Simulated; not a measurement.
**TiSi under changes of volume**

One of the cells (14.684 Å³/atom); the others are scaled copies at fixed shape and fractional positions:

```
CELL_PARAMETERS angstrom
3.79895 0.00000 0.00000
0.00000 1.80670 2.13948
0.00000 -1.80670 2.13948
ATOMIC_POSITIONS crystal
Ti 0.00000 0.04484 0.04484
Si 0.50000 0.55666 0.55666
```

The cell comes from a database or a generator and needn't be the stable form of this composition.

* Program: an electronic-structure code
* Functional: PBE0
* Potentials or basis: built-in PAW
* Cutoff: 420 eV (not typed: the program's choice for these potentials)
* k mesh: 4 × 6 × 6
* Occupations: fermi-dirac, width 0.05 eV
* Spin: no spin polarisation

```csv
volume (Å³/atom),energy over the lowest point (meV/atom),pressure (GPa),largest force (eV/Å)
13.803,11.95,6.8,0.053
14.097,2.85,3.2,0.045
14.391,0.00,0.0,0.037
14.684,2.77,-2.9,0.031
14.978,?,?,?
15.272,21.60,-7.8,0.019
15.566,37.98,-10.0,0.014
```

Question: What does the run at 14.978 Å³/atom give?

Answer: Energy over the lowest point 9.37 meV/atom; pressure -5.5 GPa; largest force 0.024 eV/Å.

Worked out: A Birch-Murnaghan fit of order 3 (a polynomial in V^(-2/3)) to the other rows has its minimum at 14.40 Å³/atom with B0 = V·E''(V) = 144 GPa and B' = 3.5 at fixed shape and positions, which overstates the stiffness. It gives 9.91 meV/atom at 14.978 Å³/atom, against the run's 9.37, and -dE/dV = -5.3 GPa, against -5.5.

Energies are extrapolated to zero smearing.

Caveats: all runs use coarse meshes; the PAW data sets come from PBE, with cores solved anew for the run's functional, which leaves a small shift of forces and pressure; the thresholds are loose for stress.

Cost: 7 timed runs behind this (PBE0 single point; inputs of 2 atoms) needed 60 to 71 s of wall time each (median 67 s), on 2 threads of Intel Xeon at 2.5 GHz (Skylake/Cascade Lake). Launch command: `dft run input.yaml --threads 2 --pin off --max-ram 5632MiB --backend cpu --events-out ev --progress --plain --runs-dir out`. The hosts were shared with other jobs. The program was a development build.
